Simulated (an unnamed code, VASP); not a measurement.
# MnS, level by level in two programs

```
Mn S
1.0
     0.00000    2.42297    2.42297
     2.42297    0.00000    2.42297
     2.42297    2.42297    0.00000
Mn S
1 1
Direct
  0.00000 0.00000 0.00000
  0.75000 0.75000 0.75000
```

Change from the starting cell: volume scaled by 0.94.

Single points on this cell with VASP 6.6.1 and the unnamed code. Each row is one pair of runs. Alike in all rows: spin: collinear, ferromagnetic start; k mesh: 9 × 9 × 9; smearing: fermi-dirac, width 0.05 eV; VASP's potentials, cutoff: VASP PAW PBE potentials, release 64 (Mn_pv, S), 520 eV.

```tsv
level	unnamed code's potentials, cutoff	gap on the k mesh at the Fermi level (eV), VASP	gap on the k mesh at the Fermi level (eV), the unnamed code	pressure (GPa), VASP	pressure (GPa), the unnamed code	net moment per atom (μB), VASP	net moment per atom (μB), the unnamed code
PBE	unnamed-code PAW, 420 eV	none	none	13.4	13.3	0.07	0.07
PBE	unnamed-code PAW earlier set, 780 eV	none	none	13.4	13.3	0.07	0.08
PBEsol	unnamed-code PAW, 420 eV	none	none	7.0	6.8	0.07	0.07
```

Pressure (GPa): the two programs differ by at most 0.22; net moment per atom (μB): the two programs differ by at most 0.01.

A gap of «none» marks a metal or a gap that the smearing closes.

Caveats: the moment fell far below its start of 4 μB, so a state of higher moment may lie lower in energy (some rows); semilocal functionals often make such compounds metallic where correlation or magnetic order opens a gap, which also shifts bond lengths (some rows); the PAW data sets were made with another functional, which shifts forces and pressure a little (VASP); the starting moments weren't kept (unnamed code); the PAW data sets come from PBE, with cores solved anew for the run's functional, which leaves a small shift of forces and pressure (unnamed code).

Wall times: PBE single point in the unnamed code (2 runs), 4.1 to 6.9 s each on 1 to 2 threads; PBEsol single point in the unnamed code, 6 s on one thread. They ran on various AMD EPYC and Intel Xeon processors. The times give a sense of scale, and aren't a controlled comparison. The hosts were shared with other jobs. The unnamed code was a development build.
